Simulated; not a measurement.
Input and command of a plane-wave DFT calculation:

```yaml
crystal:
  lattice:
    - [1.9479584858, -6.0221700443, 0.0]
    - [1.9479584858, 6.0221700443, 0.0]
    - [0.0, 0.0, 3.9748645386]
  atoms:
    - { symbol: Ti, position: [0.6564554768, 0.3435445232, 0.0] }
    - { symbol: Ti, position: [0.3435445232, 0.6564554768, 0.0] }
    - { symbol: Al, position: [0.0, 0.0, 0.0] }
    - { symbol: Al, position: [0.8270265055, 0.1729734945, 0.5] }
    - { symbol: Al, position: [0.1729734945, 0.8270265055, 0.5] }
    - { symbol: Al, position: [0.5, 0.5, 0.5] }
basis:
  ecutwfc: 420
kpoints:
  mp_grid: { grid: [10, 10, 10] }
hamiltonian:
  xc: pbesol
scf:
  occupations: { method: gaussian, width: 0.1 }
output:
  forces: true
  stress: true
  eigenvalues: true
relax:
  adjacent_minimum: "off"
  f_tol: 0.005
  max_steps: 80
  cell: { stress_tol: 0.05 }
```

```bash
dft run input.yaml --threads 1 --pin off --max-ram 2560MiB --backend cpu --events-out ev --progress --plain --runs-dir out
```

Processor: Arm Neoverse V2, 1 thread, on a host shared with other jobs.

Task: Estimate time, memory and problem size.

Result: About 100 s on 1 thread of Arm Neoverse V2 (shared host), peak memory 0.61 GiB. It solves 24 bands at 186 k points (the mesh reduced by the symmetry that the task leaves, which can be less than the crystal's) with about 1843 plane waves (on the last cell), in 26 SCF iterations over 4 ionic steps.
